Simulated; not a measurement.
Al2O3:

```
Al O
1.0
     4.43348   -2.86990    0.00000
     4.43348    2.86990    0.00000
    -2.18855    0.00000    4.65786
Al O
4 6
Direct
  0.74202 0.92725 0.41896
  0.25798 0.07275 0.58104
  0.92725 0.74202 0.91896
  0.07275 0.25798 0.08104
  0.39269 0.18062 0.35495
  0.95736 0.04264 0.25000
  0.81938 0.60731 0.14505
  0.60731 0.81938 0.64505
  0.04264 0.95736 0.75000
  0.18062 0.39269 0.85495
```

The cell comes from a database or a generator and needn't be the stable form of this composition.

```yaml
Program: an electronic-structure code
Task: relaxation of cell and atoms
Functional: RPBE
Potentials_or_basis: built-in PAW
Cutoff: "420 eV (not typed: the program's choice for these potentials)"
k_mesh: 6 × 6 × 6
Occupations: fermi-dirac, width 0.05 eV
Spin: no spin polarisation
```

At the start: volume 11.85 Å³/atom.

Q: Where does the relaxation end?

A: It ends after 10 steps and the volume is 12.27 Å³/atom (+3.5 %); space group C2/c (No. 15, to 0.05 Å).

Step by step:
| step | energy change (eV) | largest force (eV/Å) | volume (Å³) |
| --- | --- | --- | --- |
| 1 | 0.0000 | 0.1758 | 118.53 |
| 2 | -0.0263 | 0.1022 | 120.21 |
| 3 | -0.0338 | 0.0293 | 122.22 |
| 4 | -0.0339 | 0.0264 | 122.32 |
| 5 | -0.0342 | 0.0051 | 122.34 |
| 6 | -0.0503 | 0.0055 | 122.34 |
| 7 | -0.0495 | 0.0022 | 122.67 |
| 8 | -0.0507 | 0.0022 | 122.67 |
| 9 | -0.0505 | 0.0003 | 122.71 |
| 10 | -0.0507 | 0.0003 | 122.71 |

Final structure:
```yaml
crystal:
  lattice:
    - [4.48567, -2.89222, 0.02800]
    - [4.48567, 2.89222, 0.02800]
    - [-2.18490, 0.00000, 4.71579]
  atoms:
    - { symbol: Al, position: [0.74470, 0.92499, 0.42239] }
    - { symbol: Al, position: [0.25530, 0.07501, 0.57761] }
    - { symbol: Al, position: [0.92499, 0.74470, 0.92239] }
    - { symbol: Al, position: [0.07501, 0.25530, 0.07761] }
    - { symbol: O, position: [0.39396, 0.17360, 0.34750] }
    - { symbol: O, position: [0.96002, 0.03998, 0.25000] }
    - { symbol: O, position: [0.82640, 0.60604, 0.15250] }
    - { symbol: O, position: [0.60604, 0.82640, 0.65250] }
    - { symbol: O, position: [0.03998, 0.96002, 0.75000] }
    - { symbol: O, position: [0.17360, 0.39396, 0.84750] }
```

Caveat: the plane-wave basis is chosen anew once the cell has moved, so the energies of steps on either side of that aren't comparable; the pressure holds a Pulay correction of +0.5 GPa for the finite cutoff; the PAW data sets come from PBE, with cores solved anew for the run's functional, which leaves a small shift of forces and pressure.

Timing: the RPBE cell relaxation behind this (10 atoms in its input) took 42 s (wall time) on 4 threads of Arm Neoverse V2, with a peak memory of 0.54 GiB. Command: `dft run input.yaml --threads 4 --pin off --max-ram 11264MiB --backend cpu --events-out ev --progress --plain --runs-dir out`. The host was shared, so the time is rough. The program was a development build.
